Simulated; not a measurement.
Nb₂C: competing structures

Method: DFT PBE, scalar-relativistic, plane waves, PAW. All cells share a 420 eV cutoff and Γ-centred k meshes spaced at most about 0.3 Å⁻¹ (about 0.25 or finer for metals, 2π included). No spin polarisation.

The zero of energy is the elements' standard structures at the same level; no fitted shifts are applied.

Temperature and zero-point effects are left out. Larger cells and other orderings weren't all tried, so the list isn't exhaustive. For metals, differences of a few meV/atom aren't resolved. The reference form of C is held partly by dispersion forces, which this level lacks.

Invented guesses and database cells were relaxed alike, and ends that match in structure were merged. ΔE counts from the first row. Coordination counts C atoms around Nb (those within 1.25 times the shortest such distance or 1.15 times the sum of covalent radii; the shortest distance is added where it is long for a bond; a slash parts the counts of unlike sites). The ends were matched against large subsets of the Crystallography Open Database and the Materials Project, so a missing match doesn't prove that a structure is unreported.

```csv
#,reached from,type and space group,atoms,Å³/atom,coordination,ΔE (meV/atom),gap on mesh (eV),in databases
1,a Materials Project cell,Pnma (No. 62),12,14.1,Nb 3,0,0.00,Materials Project
2,CaCl2 type (Pnnm),"anti-CaCl2, Pnnm (No. 58)",6,14.0,Nb 3,6,0.00,no match
3,a Materials Project cell,"anti-cadmium iodide, P-3m1 (No. 164)",3,14.2,Nb 3,16,0.00,Materials Project
4,"a relaxed cell, shaken at random and relaxed again",Pmmm (No. 47),6,13.9,Nb 2/4,323,0.00,no match
5,MoSi2 (C11b) type (I4/mmm),I4/mmm (No. 139),3,13.6,Nb 4,739,0.00,no match
6,random cell,P4/mmm (No. 123),3,14.1,Nb 4,821,0.00,no match
7,random cell,P4/mmm (No. 123),3,16.8,Nb 4/8 from 3.5 Å,1354,0.00,no match
8,random cell,P4_2/mmc (No. 131),6,26.3,Nb 2,2191,0.00,no match
```

The lowest: Space group Pnma (No. 62), orthorhombic, a = 10.965 Å, b = 3.100 Å, c = 4.989 Å. Around Nb on its first site lie 3 C at 2.18–2.24 Å and 12 Nb at 3.01–3.16 Å; around Nb on its second site lie 3 C at 2.18–2.21 Å and 12 Nb at 3.01–3.16 Å; C is surrounded by 6 Nb at 2.18–2.24 Å. Its energy over the elements is −0.52 eV/atom. Whether it is stable depends on the other phases of the system, which aren't compared here. The Crystallography Open Database (COD) lists this formula in space group No. 51, and no cell compared here matches those entries.

```
CELL_PARAMETERS angstrom
10.96503 0.00000 0.00000
0.00000 3.09993 0.00000
0.00000 0.00000 4.98859
ATOMIC_POSITIONS crystal
Nb 0.29613 0.75000 0.73692
Nb 0.70387 0.25000 0.26308
Nb 0.54519 0.25000 0.75463
Nb 0.79613 0.75000 0.76308
Nb 0.04519 0.25000 0.74537
Nb 0.45481 0.75000 0.24537
Nb 0.95481 0.75000 0.25463
Nb 0.20387 0.25000 0.23692
C 0.37518 0.25000 0.99174
C 0.62482 0.75000 0.00826
C 0.87518 0.25000 0.50826
C 0.12482 0.75000 0.49174
```

The second: Space group Pnnm (No. 58), orthorhombic, a = 4.948 Å, b = 5.518 Å, c = 3.087 Å. Nb is surrounded by 3 C at 2.18–2.25 Å and 12 Nb at 2.95–3.16 Å; C has 6 Nb at 2.18–2.25 Å. Counting C atoms around Nb, the first and the second both have Nb 3. Shaken at random and relaxed again, row 6 falls into row 4, 0.50 eV/atom lower, so it is a saddle point or a shallow minimum. Cells without such a test can be saddle points.

Space group Pnnm (No. 58). a = 4.948 Å, b = 5.518 Å, c = 3.087 Å, α = 90.00°, β = 90.00°, γ = 90.00°
```json
{"atom": "Nb", "site": "4g", "symmetry": "..m", "x": "0.2573", "y": "0.8452", "z": "0.5000"}
{"atom": "C", "site": "2a", "symmetry": "..2/m", "x": "0.5000", "y": "0.5000", "z": "0.5000"}
```

Some types were kept out of the candidates beforehand, so the set may lack a known form.

The three lowest structures are variants of one motif: a nearly hexagonal close-packed niobium lattice with carbon in half of its octahedral holes. They differ mainly in how the carbon is ordered. The Pnnm cell is effectively degenerate with Pnma, while the anti-cadmium iodide form lies only 16 meV/atom up. Its carbon fills alternate interlayers completely, whereas the other two half-fill every interlayer, which probably eases strain and carbon–carbon repulsion.

Giving up this motif costs far more. Octahedral holes suit the small carbon atom and allow strong Nb 4d–C 2p bonding while keeping the metal–metal bonding of the close-packed host. Density alone doesn't set the order, since the most compact cell, in row 5, lies 739 meV/atom above the lowest. Nor does the number of carbon neighbours, as rows 5 and 6 share it but differ in energy.

The small cost of rearranging carbon suggests that its order is lost on heating well before the metal lattice breaks down, in keeping with the disordered hexagonal subcarbide known at high temperature.
